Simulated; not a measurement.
# NiPt3: relaxation and properties

One table from this session's results is given with a row withheld; the runs are named, their logs left out.

Computed with an electronic-structure code (DFT PBEsol, scalar-relativistic, plane waves, PAW, unless a step's input says otherwise).

## The structure to begin with

Symmetry: Pm-3m, No. 221, cubic system. Conventional cell: a = 3.855 Å, b = 3.855 Å, c = 3.855 Å, α = 90.00°, β = 90.00°, γ = 90.00°. Around Ni (site symmetry m-3m) lie 12 Pt at 2.73 Å. Pt (site symmetry 4/mmm) is surrounded by 4 Ni at 2.73 Å and 8 Pt at 2.73 Å.

Structure file:

```cif
data_structure
_symmetry_space_group_name_H-M 'Pm-3m'
_symmetry_Int_Tables_number 221
_cell_length_a 3.8550
_cell_length_b 3.8550
_cell_length_c 3.8550
_cell_angle_alpha 90.000
_cell_angle_beta 90.000
_cell_angle_gamma 90.000
_cell_volume 57.29
loop_
_atom_site_label
_atom_site_type_symbol
_atom_site_symmetry_multiplicity
_atom_site_Wyckoff_symbol
_atom_site_fract_x
_atom_site_fract_y
_atom_site_fract_z
_atom_site_occupancy
Ni1 Ni 1 a 0.00000 0.00000 0.00000 1
Pt1 Pt 3 c 0.00000 0.50000 0.50000 1
```

The structure comes from the Materials Project (structure only).

The first run:

(A quick probe on a coarse mesh, which set the mesh and smearing, is not shown.)

input.yaml

```yaml
crystal:
  lattice:
    - [3.8550366, 0.0, 0.0]
    - [0.0, 3.8550366, 0.0]
    - [0.0, 0.0, 3.8550366]
  atoms:
    - { symbol: Ni, position: [0.0, 0.0, 0.0], spin: 0.66 }
    - { symbol: Pt, position: [0.0, 0.5, 0.5], spin: 0.14 }
    - { symbol: Pt, position: [0.5, 0.0, 0.5], spin: 0.14 }
    - { symbol: Pt, position: [0.5, 0.5, 0.0], spin: 0.14 }
basis:
  ecutwfc: 420
kpoints:
  mp_grid: { grid: [12, 12, 12] }
hamiltonian:
  xc: pbesol
scf:
  occupations: { method: gaussian, width: 0.1 }
output:
  forces: true
  stress: true
  eigenvalues: true
  populations: true
magnetization:
  spin_polarized: true
relax:
  adjacent_minimum: "off"
  f_tol: 0.005
  max_steps: 80
  cell: { stress_tol: 0.05 }
```

Started as:

```sh
dft run input.yaml --threads 1 --pin off --max-ram 2560MiB --backend cpu --events-out ev --progress --plain --runs-dir out
```

Among the steps run: The relaxation; Electronic structure at the relaxed geometry; Volume × 0.97; Volume × 1.03; The cell scaled to 0.94 of its volume; The cell scaled to 1.06 of its volume.

One of the session's tables, all rows but one given; the rest of the session is left out.

It belongs to the step «Energy against volume». 

| volume (Å³/atom) | energy above the lowest point (meV/atom) | pressure (GPa) | largest moment (μB) |
| --- | --- | --- | --- |
| 13.141 | 48.3 | 19.80 | 0.58 |
| 13.560 | 11.2 | 8.99 | 0.61 |
| 13.980 | 0.0 | 0.03 | 0.64 |
| 14.399 | ? | ? | ? |
| 14.818 | 38.0 | -13.50 | 0.70 |

**Question.** Estimate the row for volume (Å³/atom) = 14.399.

Worked estimate for «energy above the lowest point (meV/atom)». A straight line through the neighbours (13.980, 0.0) and (14.818, 38.0) gives 0.0 + (38.0 − 0.0) × (14.399 − 13.980) / (14.818 − 13.980) = 19.0; a parabola fitted to 3 rows on both sides gives 9.0.

The run gave: energy above the lowest point (meV/atom): 10.2; pressure (GPa): -7.38; largest moment (μB): 0.67. In «energy above the lowest point (meV/atom)» the line misses by +8.8 and the parabola by -1.2.

To keep in mind: Warnings in the runs' records: stability check not made.

Cost: 7 of the runs behind this (inputs of 4 atoms) took 6 to 84 s of wall time each (median 19 s), on one thread of Intel Xeon 6975P-C (Granite Rapids). For example: PBEsol single point (5 runs), 6 to 20 s each; PBEsol cell relaxation, 84 s. This isn't a like-for-like benchmark. The hosts were shared, and the program was a development build.
